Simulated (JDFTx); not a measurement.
# BaF2 (P6_3/mmc) in JDFTx: band structure with LDA

Aim: the band structure of BaF2 with LDA.

All numbers are computed with JDFTx 1.7.0 (patched build); they aren't measurements. Logs are shortened: lines on timing, memory, paths and dates and some standing lists are left out, and cuts for length are marked. The log counts tension as positive stress, the text compression.

## (1) Starting point

The structure is hexagonal, space group P6_3/mmc (No. 194). Conventional cell: a = 4.455 Å, b = 4.455 Å, c = 6.217 Å, α = 90.00°, β = 90.00°, γ = 120.00°. Ba (site symmetry -6m2) is surrounded by 3 F at 2.57 Å. F (site symmetry -6m2) is surrounded by 3 Ba at 2.57 Å. Around F (site symmetry -3m) lie 6 Ba at 3.01 Å and 8 F at 3.01 to 3.11 Å.

The cell comes from a database or a generator and needn't be the stable form of this composition.

## (2) Band structure, LDA

Contents of bands.in:

```
lattice \
    8.4194677590    -4.2097338795     0.0000000000 \
    0.0000000000     7.2914729658     0.0000000000 \
    0.0000000000     0.0000000000    11.7478037072
coords-type Cartesian
ion Ba     4.2097338799     2.4304909883     8.8108527804 1
ion Ba    -0.0000000004     4.8609819774     2.9369509268 1
ion F     -0.0000000004     4.8609819774     8.8108527804 1
ion F      4.2097338799     2.4304909883     2.9369509268 1
ion F      0.0000000000     0.0000000000     0.0000000000 1
ion F      0.0000000000     0.0000000000     5.8739018536 1

ion-species pseudo/Ba.upf
ion-species pseudo/F.upf
elec-cutoff 42 336
elec-ex-corr lda-PW
elec-smearing Fermi 0.0018374661
elec-n-bands 32
electronic-minimize nIterations 30 energyDiffThreshold 1e-06
davidson-band-ratio 1.3
forces-output-coords Cartesian
include path.kpoints
symmetries none
fix-electron-density run.$VAR

dump-name bands.$VAR
dump End Ecomponents EigStats BandEigs Kpoints Forces
```

Contents of path.kpoints:

```
kpoint +0.0000000000 +0.0000000000 +0.0000000000 0.020000000000
kpoint +0.0833333333 +0.0000000000 +0.0000000000 0.020000000000
kpoint +0.1666666667 +0.0000000000 +0.0000000000 0.020000000000
kpoint +0.2500000000 +0.0000000000 +0.0000000000 0.020000000000
kpoint +0.3333333333 +0.0000000000 +0.0000000000 0.020000000000
kpoint +0.4166666667 +0.0000000000 +0.0000000000 0.020000000000
kpoint +0.5000000000 +0.0000000000 +0.0000000000 0.020000000000
kpoint +0.4444444444 +0.1111111111 +0.0000000000 0.020000000000
kpoint +0.3888888889 +0.2222222222 +0.0000000000 0.020000000000
kpoint +0.3333333333 +0.3333333333 +0.0000000000 0.020000000000
kpoint +0.2857142857 +0.2857142857 +0.0000000000 0.020000000000
kpoint +0.2380952381 +0.2380952381 +0.0000000000 0.020000000000
kpoint +0.1904761905 +0.1904761905 +0.0000000000 0.020000000000
kpoint +0.1428571429 +0.1428571429 +0.0000000000 0.020000000000
kpoint +0.0952380952 +0.0952380952 +0.0000000000 0.020000000000
kpoint +0.0476190476 +0.0476190476 +0.0000000000 0.020000000000
kpoint +0.0000000000 +0.0000000000 +0.0000000000 0.020000000000
kpoint +0.0000000000 +0.0000000000 +0.1250000000 0.020000000000
kpoint +0.0000000000 +0.0000000000 +0.2500000000 0.020000000000
kpoint +0.0000000000 +0.0000000000 +0.3750000000 0.020000000000
kpoint +0.0000000000 +0.0000000000 +0.5000000000 0.020000000000
kpoint +0.0714285714 +0.0000000000 +0.5000000000 0.020000000000
kpoint +0.1428571429 +0.0000000000 +0.5000000000 0.020000000000
kpoint +0.2142857143 +0.0000000000 +0.5000000000 0.020000000000
kpoint +0.2857142857 +0.0000000000 +0.5000000000 0.020000000000
kpoint +0.3571428571 +0.0000000000 +0.5000000000 0.020000000000
kpoint +0.4285714286 +0.0000000000 +0.5000000000 0.020000000000
kpoint +0.5000000000 +0.0000000000 +0.5000000000 0.020000000000
kpoint +0.4444444444 +0.1111111111 +0.5000000000 0.020000000000
kpoint +0.3888888889 +0.2222222222 +0.5000000000 0.020000000000
kpoint +0.3333333333 +0.3333333333 +0.5000000000 0.020000000000
kpoint +0.2962962963 +0.2962962963 +0.5000000000 0.020000000000
kpoint +0.2592592593 +0.2592592593 +0.5000000000 0.020000000000
kpoint +0.2222222222 +0.2222222222 +0.5000000000 0.020000000000
kpoint +0.1851851852 +0.1851851852 +0.5000000000 0.020000000000
kpoint +0.1481481481 +0.1481481481 +0.5000000000 0.020000000000
kpoint +0.1111111111 +0.1111111111 +0.5000000000 0.020000000000
kpoint +0.0740740741 +0.0740740741 +0.5000000000 0.020000000000
kpoint +0.0370370370 +0.0370370370 +0.5000000000 0.020000000000
kpoint +0.0000000000 +0.0000000000 +0.5000000000 0.020000000000
kpoint +0.5000000000 +0.0000000000 +0.5000000000 0.020000000000
kpoint +0.5000000000 +0.0000000000 +0.3750000000 0.020000000000
kpoint +0.5000000000 +0.0000000000 +0.2500000000 0.020000000000
kpoint +0.5000000000 +0.0000000000 +0.1250000000 0.020000000000
kpoint +0.5000000000 +0.0000000000 +0.0000000000 0.020000000000
kpoint +0.3333333333 +0.3333333333 +0.0000000000 0.020000000000
kpoint +0.3333333333 +0.3333333333 +0.1250000000 0.020000000000
kpoint +0.3333333333 +0.3333333333 +0.2500000000 0.020000000000
kpoint +0.3333333333 +0.3333333333 +0.3750000000 0.020000000000
kpoint +0.3333333333 +0.3333333333 +0.5000000000 0.020000000000
```

Potentials or basis: PseudoDojo-SR-LDA-0.4.1-standard with smoothed tails.

Started as:

```console
$ jdftx -c 1 -i bands.in -o bands.out
```

The program printed:

```text
*************** JDFTx 1.7.0 (patched build) ***************

Input parsed successfully to the following command list (including defaults):
[... the input with its defaults ...]

---------- Initializing the Grid ----------
R =
[      8.41947     -4.20973            0  ]
[            0      7.29147            0  ]
[            0            0      11.7478  ]
unit cell volume = 721.201
G =
[   0.746269   0.430858         -0  ]
[          0   0.861717          0  ]
[          0         -0   0.534839  ]
Minimum fftbox size, Smin = [  72  72  100  ]
Chosen fftbox size, S = [  72  72  100  ]

---------- Initializing tighter grid for wavefunction operations ----------
R =
[      8.41947     -4.20973            0  ]
[            0      7.29147            0  ]
[            0            0      11.7478  ]
unit cell volume = 721.201
G =
[   0.746269   0.430858         -0  ]
[          0   0.861717          0  ]
[          0         -0   0.534839  ]
Minimum fftbox size, Smin = [  52  52  72  ]
Chosen fftbox size, S = [  54  54  72  ]

---------- Exchange Correlation functional ----------
Initalized Slater LDA exchange.
Initalized Perdew-Wang LDA correlation.

---------- Setting up pseudopotentials ----------
Width of ionic core gaussian charges (only for fluid interactions / plotting) set to 0

Reading pseudopotential file 'pseudo/Ba.upf':
  'Ba' pseudopotential, 'SLA  PW   NOGX NOGC' functional
  Generated using ONCVPSP code by D. R. Hamann
  10 valence electrons, 3 orbitals, 6 projectors, 1001 radial grid points, with lMax = 2
    5S    l: 0   occupation:  2.0   eigenvalue: -1.242308
    5P    l: 1   occupation:  6.0   eigenvalue: -0.691075
    6S    l: 0   occupation:  2.0   eigenvalue: -0.123018
  Core radius for overlap checks: 2.08 bohrs.

Reading pseudopotential file 'pseudo/F.upf':
  'F' pseudopotential, 'SLA  PW   NOGX NOGC' functional
  Generated using ONCVPSP code by D. R. Hamann
  7 valence electrons, 2 orbitals, 5 projectors, 824 radial grid points, with lMax = 2
    2S    l: 0   occupation:  2.0   eigenvalue: -1.089583
    2P    l: 1   occupation:  5.0   eigenvalue: -0.415093
  Core radius for overlap checks: 1.56 bohrs.

Initialized 2 species with 6 total atoms.

Folded 50 k-points by 1x1x1 to 50 k-points.

---------- Setting up k-points, bands, fillings ----------
No reducable k-points.
Computing the number of bands and number of electrons
Calculating initial fillings.
nElectrons:  48.000000   nBands: 32   nStates: 50

----- Setting up reduced wavefunction bases (one per k-point) -----
average nbasis = 9382.860 , ideal nbasis = 9376.149

---------- Setting up ewald sum ----------
Optimum gaussian width for ewald sums = 2.654017 bohr.
Real space sum over 1089 unit cells with max indices [  5  5  4  ]
Reciprocal space sum over 2873 terms with max indices [  6  6  8  ]

---------- Allocating electronic variables ----------
Reading n from file 'run.n' ... done
Initializing wave functions:  linear combination of atomic orbitals
Note: number of bands (32) exceeds available atomic orbitals (26)

----------- Band structure minimization -------------
Minimization will be done independently for each quantum number.

---- Minimization of quantum number:     0  [ +0.0000000 +0.0000000 +0.0000000 ]  0.040000000 ----
BandDavidson: Iter:   0  Eband: +0.131082671702414
BandDavidson: Iter:   1  Eband: +0.056035066771354  dEband: -7.504760e-02
BandDavidson: Iter:   2  Eband: +0.039255424503507  dEband: -1.677964e-02
BandDavidson: Iter:   3  Eband: +0.037087550869944  dEband: -2.167874e-03
[... 680 lines of inner loops ...]
BandDavidson: Iter:   8  Eband: +0.039560047120087  dEband: -2.404322e-06
BandDavidson: Iter:   9  Eband: +0.039559377542916  dEband: -6.695772e-07
BandDavidson: Converged (dEband<1.000000e-06)
	FillingsUpdate:  mu: +0.300000000  nElectrons: 48.000000

Dumping 'bands.eigStats' ...
	eMin: -0.710694 at state 16 ( [ +0.000000 +0.000000 +0.000000 ] spin 0 )
	HOMO: +0.178290 at state 16 ( [ +0.000000 +0.000000 +0.000000 ] spin 0 )
	mu  : +0.300000
	LUMO: +0.386521 at state 0 ( [ +0.000000 +0.000000 +0.000000 ] spin 0 )
	eMax: +0.562315 at state 45 ( [ +0.333333 +0.333333 +0.000000 ] spin 0 )
	HOMO-LUMO gap: +0.208231
	Optical gap  : +0.208231 at state 0 ( [ +0.000000 +0.000000 +0.000000 ] spin 0 )
Done!
[note: mu, HOMO and LUMO in a band run belong to the points of the path alone and aren't those of the crystal]
```

Run time: 1.7 min. Hardware: 1 thread of Intel Xeon 6975P-C (Granite Rapids), shared host; peak memory 0.35 GiB.

Results:

- Band gap along the path: 5.67 eV, direct

Levels at the corners of the path, in eV from the valence-band top:
```csv
point,band 21,band 22,band 23,band 24,band 25,band 26,band 27,band 28
Γ,-0.90,-0.29,-0.29,0.00,5.67,6.79,6.79,8.11
M,-0.82,-0.68,-0.43,-0.13,6.82,7.04,7.18,7.24
K,-0.64,-0.62,-0.62,-0.17,5.85,7.36,7.36,7.60
Γ,-0.90,-0.29,-0.29,0.00,5.67,6.79,6.79,8.11
A,-0.51,-0.51,-0.51,-0.51,8.13,8.13,8.13,8.13
L,-0.55,-0.55,-0.54,-0.54,7.15,7.15,8.26,8.26
H,-0.60,-0.60,-0.54,-0.54,7.43,7.43,7.70,7.70
A,-0.51,-0.51,-0.51,-0.51,8.13,8.13,8.13,8.13
L,-0.55,-0.55,-0.54,-0.54,7.15,7.15,8.26,8.26
M,-0.82,-0.68,-0.43,-0.13,6.82,7.04,7.18,7.24
K,-0.64,-0.62,-0.62,-0.17,5.85,7.36,7.36,7.60
H,-0.60,-0.60,-0.54,-0.54,7.43,7.43,7.70,7.70
```

Caveat: the k mesh is coarse (spacing up to 0.54 Å⁻¹), so the values aren't converged; this release of the barium file is off; spin-orbit coupling is left out, which moves the levels of the heavy elements.
